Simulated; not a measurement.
Write the native input for the program that does the following.

* Task: band structure
* Functional: LDA
* Potentials or basis: built-in PAW
* Cutoff: 420 eV (not typed: the program's choice for these potentials)
* k mesh: 11 × 11 × 11
* Occupations: fermi-dirac, width 0.05 eV
* Spin: no spin polarisation
* Hubbard terms: Mo d U = 3 eV
* Path: [["G", "X", "Y", "S", "G", "Z", "S1", "N", "P", "Y1", "Z"], ["X", "P"]]
* Points for each segment of the path: 14
* Hubbard projectors: ortho-atomic (the default)
* Double counting: fll (the default)

The system is Ge2Mo.

```
CELL_PARAMETERS angstrom
-1.66010 1.66010 4.09319
1.66010 -1.66010 4.09319
1.66010 1.66010 -4.09319
ATOMIC_POSITIONS crystal
Mo 0.00000 0.00000 0.00000
Ge 0.33833 0.33833 0.00000
Ge 0.66167 0.66167 0.00000
```

The cell comes from a database or a generator and needn't be the stable form of this composition.

One way to write it, as run:

input.yaml

```yaml
crystal:
  lattice:
    - [-1.6600964644, 1.6600964644, 4.0931896642]
    - [1.6600964644, -1.6600964644, 4.0931896642]
    - [1.6600964644, 1.6600964644, -4.0931896642]
  atoms:
    - { symbol: Mo, position: [0.0, 0.0, 0.0] }
    - { symbol: Ge, position: [0.33832571, 0.33832571, 0.0] }
    - { symbol: Ge, position: [0.66167429, 0.66167429, 0.0] }
hamiltonian:
  xc: lda
  pseudopotentials: { kind: paw }
  hubbard: { sites: [{ species: Mo, l: d, u_eff: 3.0 }] }
kpoints:
  mp_grid: { grid: [11, 11, 11] }
  band_path:
    path:
      - [[0.0, 0.0, 0.0], [-0.5, 0.5, 0.0], [-0.5, 0.5, -0.082245646], [-0.291122823, 0.291122823, -0.291122823], [0.0, 0.0, 0.0], [0.5, 0.5, -0.5], [0.291122823, 0.708877177, -0.708877177], [0.0, 0.5, -0.5], [-0.25, 0.75, -0.25], [0.082245646, 0.917754354, -0.5], [0.5, 0.5, -0.5]]
      - [[-0.5, 0.5, 0.0], [-0.25, 0.75, -0.25]]
    npoints: 14
scf:
  occupations: { method: fermi_dirac, width: 0.05 }
  n_extra_bands: 7
output:
  forces: true
  stress: true
  eigenvalues: true
  fatbands: false
  write_density: true
  write_potential: true
  elf: true
  volumetric_format: npy
```

Potentials or basis: built-in PAW.

The run is started by

```sh
$ dft run input.yaml --threads 2 --pin off --max-ram 5632MiB --backend cpu --events-out ev --progress --plain --runs-dir out
```

Results of the run:

```
Pressure               : -6.4 GPa
Largest force          : 0.198 eV/Å
Band gap on the k mesh : none (metal or under the smearing width)
```

Caveat: U without spin polarisation on a metal has little footing; the PAW data sets come from PBE, with cores solved anew for the run's functional, which leaves a small shift of forces and pressure; the U is typed as a test and isn't derived for this compound.

Wall time 6.2 s on 2 threads of Intel(R) Xeon(R) 6975P-C (Granite Rapids), on a shared host, peak memory 0.58 GiB.
